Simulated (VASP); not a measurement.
The system is FeI2.

```
CELL_PARAMETERS angstrom
4.04000 0.00000 0.00000
-2.02000 3.49874 0.00000
0.00000 0.00000 6.75000
ATOMIC_POSITIONS crystal
I 0.66667 0.33333 0.75000
I 0.33333 0.66667 0.25000
Fe 0.00000 0.00000 0.00000
```

```yaml
Program: VASP 6.6.1
Task: relaxation of cell and atoms
Functional: BEEF-vdW
Potentials_or_basis: VASP PAW PBE potentials, release 64 (I, Fe)
Cutoff: 600 eV
k_mesh: 8 × 8 × 4
Occupations: fermi-dirac, width 0.05 eV
Spin: collinear spin, ferromagnetic start
Starting_moments: "[0.0, 0.0, 3.0] μB"
```

At the start: pressure 0.1 GPa; volume 31.80 Å³/atom.

Question: How do energy, volume and symmetry change on relaxing?

Answer: Over 13 steps the energy falls by 18.8 meV/atom and the volume is 34.63 Å³/atom (+8.9 %); space group P-3m1 (No. 164, to 0.05 Å); moment 4.00 μB per cell.

Step by step:
```tsv
step	energy change (eV)	largest force (eV/Å)	pressure (GPa)	volume (Å³)
1	0.0000	0.3905	0.06	95.41
2	-0.0136	0.2756	0.28	95.57
3	-0.0250	0.0228	0.79	95.89
4	-0.0346	0.0461	0.31	98.15
5	-0.0384	0.0818	-0.39	101.90
6	-0.0388	0.0734	-0.25	101.06
7	-0.0458	0.0553	-0.18	101.59
8	-0.0548	0.0135	0.00	102.70
9	-0.0488	0.0696	0.45	104.74
10	-0.0562	0.0235	0.16	103.38
11	-0.0562	0.0217	0.15	103.33
12	-0.0562	0.0326	-0.13	104.48
13	-0.0565	0.0051	0.01	103.89
```

Final structure:
```xyz
3
Lattice="4.0811 0.0000 0.0000 -2.0406 3.5344 0.0000 0.0000 0.0000 7.2023" Properties=species:S:1:pos:R:3 pbc="T T T"
I     2.0406    1.1781    5.5736
I     0.0000    2.3562    1.6287
Fe    0.0000    0.0000    0.0000
```

Caveat: the PAW data sets were made with another functional, which shifts forces and pressure a little.

Run time: the BEEF-vdW cell relaxation behind this (3 atoms in its input) took 23 min of wall time on one MPI rank of Intel Xeon 6975P-C (Granite Rapids). The command was `mpirun -np 1 vasp_std > vasp.out`. The host was shared with other jobs.
